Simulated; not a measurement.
Runs of the program on Ca2AsI. The structure is trigonal, space group R-3m (No. 166). Conventional cell: a = 4.397 Å, b = 4.397 Å, c = 22.290 Å, α = 90.00°, β = 90.00°, γ = 120.00°. Around I (site symmetry -3m) lie 6 Ca at 3.41 Å. Around As (site symmetry -3m) lie 6 Ca at 2.92 Å. Ca (site symmetry 3m) has 3 As at 2.92 Å as nearest neighbours.

```csv
level,gap on the mesh (eV),pressure (GPa),relaxed volume (Å³/atom)
PBE+D3(BJ),(a),0.0,29.71
PBE+D4,1.48,0.0,29.98
PBE+D3(BJ)-ATM,(c),0.0,29.86
PBE,1.62,0.0,(b)
```

Alike in all rows: task relaxation of cell and atoms; potentials or basis built-in PAW; no spin polarisation; cell relaxed; k mesh 7 × 7 × 7; cutoff (eV) 420; smearing fermi-dirac 0.05 eV.

Question: Estimate the missing entries.

Answer: (a) 1.46; (b) 31.45; (c) 1.47.

Caveats: odd divisions of the mesh miss points on the zone boundary, where band edges often lie, so the gap on the mesh can be too wide; the plane-wave basis is chosen anew once the cell has moved, so the energies of steps on either side of that aren't comparable; spin-orbit coupling is left out, which moves the levels of the heavy elements.

A k mesh can miss the band edges, and the runs leave out spin-orbit coupling on As, I.

Timing: 4 timed runs behind this (inputs of 4 atoms) took 23 s to 1.8 min of wall time each, on 2 threads of Intel Xeon Platinum 8375C (Ice Lake). Of these: PBE cell relaxation, 23 s; PBE+D3(BJ) cell relaxation, 27 s; PBE+D4 cell relaxation, 1.8 min. The times give a sense of scale, and aren't a controlled comparison. The hosts were shared, and the program was a development build.
